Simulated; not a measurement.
**BAsO4 under strain**

Method: DFT LDA, scalar-relativistic, plane waves, PAW. Run with 420 eV cutoff, 6×6×4 k-mesh, Gaussian smearing of 0.02 eV, no spin polarisation.

Starting point, cell and atoms relaxed:

```
B As O
1.0
     4.43860    0.00000    0.00000
     0.00000    4.43860    0.00000
     0.00000    0.00000    6.74172
B As O
2 2 8
Direct
  0.00000 0.50000 0.25000
  0.50000 0.00000 0.75000
  0.00000 0.00000 0.00000
  0.50000 0.50000 0.50000
  0.16318 0.27724 0.13278
  0.77724 0.33682 0.36722
  0.83682 0.72276 0.13278
  0.22276 0.66318 0.36722
  0.66318 0.77724 0.63278
  0.27724 0.83682 0.86722
  0.33682 0.22276 0.63278
  0.72276 0.16318 0.86722
```

Deformation: biaxial strain in the a-b plane, with the length and tilt of c and the atoms relaxed, all within the symmetry that the strain leaves. Energies are extrapolated to zero smearing. Gaps are Kohn–Sham gaps over the whole zone.

**Question.** Give the structure at -1.0 %.

**Answer.**
```
B As O
1.0
     4.39421    0.00000    0.00000
     0.00000    4.39421    0.00000
     0.00000    0.00000    6.79846
B As O
2 2 8
Direct
  0.00000 0.50000 0.25000
  0.50000 0.00000 0.75000
  0.00000 0.00000 0.00000
  0.50000 0.50000 0.50000
  0.16654 0.27728 0.13308
  0.77728 0.33346 0.36692
  0.83346 0.72272 0.13308
  0.22272 0.66654 0.36692
  0.66654 0.77728 0.63308
  0.27728 0.83346 0.86692
  0.33346 0.22272 0.63308
  0.72272 0.16654 0.86692
```
Space group I-4 (82), 0.5 meV/atom over the relaxed crystal.

Cost: 14 of the runs behind this (inputs of 12 atoms) took 22 s to 7.7 min of wall time each (median 3.5 min), on one thread of Arm Neoverse N1 or Arm Neoverse V1. Among them: LDA single point, 22 s; LDA cell relaxation (6 runs), 4.1 to 7.7 min each. The times give a sense of scale, and aren't a controlled comparison. The hosts were shared with other jobs. The program was a development build.
